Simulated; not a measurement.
**BaO (Fm-3m), generalised stacking fault**

These are results of DFT PBE, scalar-relativistic, plane waves, PAW, not measurements. The runs took a 420 eV cutoff, a Γ-centred 5×7×3 mesh and Gaussian smearing (0.05 eV). Spin–orbit coupling is left out, which matters for the heavy elements here. No spin polarisation. Energies are free energies at this smearing, counted from the undisturbed cell; pressure is positive in compression.

Zero of the scan (as given, not relaxed at this level; it stands at 3.0 GPa):

```
CELL_PARAMETERS angstrom
5.50000 0.00000 0.00000
0.00000 2.75000 -2.75000
0.00000 8.25000 8.25000
ATOMIC_POSITIONS crystal
Ba 0.00000 0.00000 0.91665
Ba 0.50000 0.50000 0.08332
Ba 0.00000 0.00000 0.24998
Ba 0.50000 0.50000 0.41665
Ba 0.00000 0.00000 0.58332
Ba 0.50000 0.50000 0.74998
O 0.50000 0.00000 0.24998
O 0.00000 0.50000 0.41665
O 0.50000 0.00000 0.58332
O 0.00000 0.50000 0.74998
O 0.50000 0.00000 0.91665
O 0.00000 0.50000 0.08332
```

The cut lies on the cell's a–b face, a (0 1 1) plane (indices in the standard cell, whose axes needn't be the Cartesian ones shown) of area 21.39 Å², between layers 1.94 Å apart. Vector c is tilted by f times 1·a − 1·b (length 6.736 Å) with the atoms' Cartesian places fixed: one unrelaxed fault a cell.

Task: Over the sampled range (0.0000 to 0.4000), is the undisturbed cell the lowest point?

Result: Yes, every other sampled point lies higher.

Task: Does the gap on the k-mesh survive along the scan?

Result: It is 1.97 eV at the start and reads zero at f = 0.4000. Where the gap reads zero the k-mesh, chosen for the insulator, is on the coarse side.

The scan:

| f | γ (mJ/m²) |
| --- | --- |
| 0.0000 | 0 |
| 0.1000 | 424 |
| 0.2000 | 1860 |
| 0.3000 | 5797 |
| 0.4000 | 12639 |

Timing: 5 of the runs behind this (PBE single point; inputs of 12 atoms) took 18 to 82 s of wall time each (median 44 s), on 2 threads (processor not recorded). Launch command: `dft run input.yaml --threads 2 --pin off --max-ram 2560MiB --backend cpu --events-out ev --progress --plain --runs-dir out`. The program was a development build.
